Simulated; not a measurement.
**MoSe2: single point with PBE**

Crystal: MoSe2.

```
Mo Se
1.0
     3.28800    0.00000    0.00000
    -1.64400    2.84749    0.00000
     0.00000    0.00000   12.90000
Mo Se
2 4
Direct
  0.66369 0.32846 0.75144
  0.34347 0.67658 0.25312
  0.65702 0.33153 0.37508
  0.34032 0.66087 0.87526
  0.65581 0.32242 0.12628
  0.34258 0.66218 0.62474
```

The cell isn't the ideal one: atoms moved at random, drawn with an rms of 0.05 Å.

```yaml
Program: an electronic-structure code
Task: single point
Functional: PBE
Potentials_or_basis: built-in PAW
Cutoff: "420 eV (not typed: the program's choice for these potentials)"
k_mesh: 9 × 9 × 2
Occupations: fermi-dirac, width 0.05 eV
Spin: no spin polarisation
```

The pressure is 8.4 GPa. The largest force is 1.888 eV/Å. The band gap on the k mesh is 0.85 eV, indirect (least direct gap 1.35 eV).

Forces in eV/Å, atoms in the order of the input:
```
Mo   0.725 -0.023 -0.546
Mo  -0.799 -0.927 -0.959
Se   0.485  0.359  1.789
Se  -0.357  0.030  1.338
Se   0.321  0.564 -0.840
Se  -0.375 -0.002 -0.782
```

Stress tensor (GPa, compression positive):
```
 5.97 -0.98  0.35
-0.98  7.07 -0.39
 0.35 -0.39 12.28
```

Levels at points of the mesh, in eV from the valence-band top:
```
            k point  band 44  band 45  band 46  band 47  band 48  band 49
 (0.00, 0.00, 0.00)    -1.14    -0.82     0.00     2.11     2.25     2.54
(0.00, 0.00, -0.50)    -1.63    -0.23    -0.16     2.11     2.24     2.54
```

Wall time 24 s on 2 threads of Intel(R) Xeon(R) Processor @ 2.70GHz, with other jobs on the host, peak memory 0.67 GiB.

Caveat: odd divisions of the mesh miss points on the zone boundary, where band edges often lie, so the gap on the mesh can be too wide; the cell's inner coordinates are idealised or old, which leaves forces on the atoms. A k mesh can miss the band edges.
